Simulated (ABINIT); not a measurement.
CSO:

```
CELL_PARAMETERS angstrom
3.29399 1.90179 2.02352
-3.29399 1.90179 2.02352
0.00000 -3.80357 2.02352
ATOMIC_POSITIONS crystal
S 0.54100 0.54100 0.54100
O 0.99149 0.99149 0.99149
C 0.79770 0.79770 0.79770
```

The cell comes from a database or a generator and needn't be the stable form of this composition.

```yaml
Program: ABINIT 10.8.3 (patched build)
Task: relaxation of cell and atoms
Functional: PBEsol
Potentials_or_basis: PseudoDojo NC SR PBEsol v0.4.1 standard
Cutoff: 1143 eV
k_mesh: 5 × 5 × 5
Occupations: fermi-dirac, width 0.05 eV
Spin: no spin polarisation
```

At the start: pressure -0.7 GPa; volume 25.35 Å³/atom.

Problem. Where does the relaxation end?

Solution. Over 20 steps the energy falls by 2.0 meV/atom and the volume is 24.27 Å³/atom (-4.3 %); space group R3m (No. 160, to 0.05 Å).

The path:
```csv
step,energy change (eV),largest force (eV/Å),pressure (GPa),volume (Å³)
1,0.0000,1.0517,-0.71,76.06
2,0.0023,1.3267,0.74,75.89
3,-0.0052,0.0373,-0.08,75.97
4,-0.0052,0.0108,-0.05,75.95
5,-0.0052,0.0253,-0.04,75.93
6,-0.0053,0.0703,0.00,75.80
7,-0.0054,0.1230,0.05,75.51
8,-0.0055,0.1831,0.11,74.80
9,-0.0058,0.1928,0.15,73.82
10,-0.0059,0.1139,0.10,73.19
11,-0.0060,0.0154,0.00,73.17
12,-0.0060,0.0026,-0.01,73.25
13,-0.0060,0.0024,-0.01,73.26
14,-0.0060,0.0016,-0.01,73.30
15,-0.0060,0.0027,0.00,73.32
16,-0.0060,0.0054,0.00,73.31
17,-0.0060,0.0067,0.00,73.21
18,-0.0060,0.0047,0.00,73.01
19,-0.0060,0.0017,0.00,72.85
20,-0.0060,0.0003,0.00,72.80
```

Final structure:
```
S O C
1.0
     3.24881    1.87570    1.99098
    -3.24881    1.87570    1.99098
     0.00000   -3.75141    1.99098
S O C
1 1 1
Direct
  0.53730 0.53730 0.53730
  0.99406 0.99406 0.99406
  0.79884 0.79884 0.79884
```

Time and hardware: the PBEsol cell relaxation behind this (3 atoms in its input) took 7.1 min of wall time on 4 MPI ranks of Arm Neoverse V1. Command: `mpirun --bind-to none -np 4 abinit run.abi > log 2>&1`. The host was shared, so the time is rough.
